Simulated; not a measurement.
## Property card for WO3

Computed with DFT PBE+U, scalar-relativistic, plane waves, PAW.

Plane waves to 420 eV, a k mesh through Γ of 6×6×8 on the computed 8-atom cell and Gaussian smearing (0.02 eV); U_eff W 6.20 eV on the d shells (Löwdin-orthogonalised atomic orbitals); no spin polarisation.

The structure is relaxed at this level of theory with its symmetry kept. This form isn't the usual stable structure of the compound.

```xyz
8
Lattice="5.3543 0.0000 0.0000 0.0000 5.3543 0.0000 0.0000 0.0000 3.9869" Properties=species:S:1:pos:R:3 pbc="T T T"
W     2.6772    0.0000    3.7295
W     0.0000    2.6772    0.2574
O     1.3386    4.0157    0.0000
O     4.0157    4.0157    0.0000
O     4.0157    1.3386    0.0000
O     1.3386    1.3386    0.0000
O     2.6772    0.0000    1.9689
O     0.0000    2.6772    2.0180
```

Question: Kohn–Sham band gap?

Answer: 1.15 eV, indirect from Z to Γ.

Question: Löwdin character of the top 1 eV of the valence band?

Answer: O 2p 98 %.

Question: Löwdin character of the lowest 1 eV of the conduction band?

Answer: W 5d 82 %, O 2p 16 %.

Question: Electron masses at the edge by Cartesian direction of the standard setting (m_e; degenerate bands sorted by energy; no spin-orbit coupling)?

Answer: x: 0.22; y: 0.22; z: over 30.

Question: Hole masses at the edge by Cartesian direction of the standard setting (m_e; degenerate bands sorted by energy; no spin-orbit coupling)?

Answer: x: 1.1; y: 1.1; z: over 30.

Question: Bader charges (e)?

Answer: W (2 in the cell) 3.21, O (4 in the cell) -1.10, O (2 in the cell) -1.01.

Spin-orbit coupling is left out, which matters for the bands of heavy elements.

Cost: 11 runs of about 14 core-minutes in all, on Arm Neoverse V2 (shared hosts).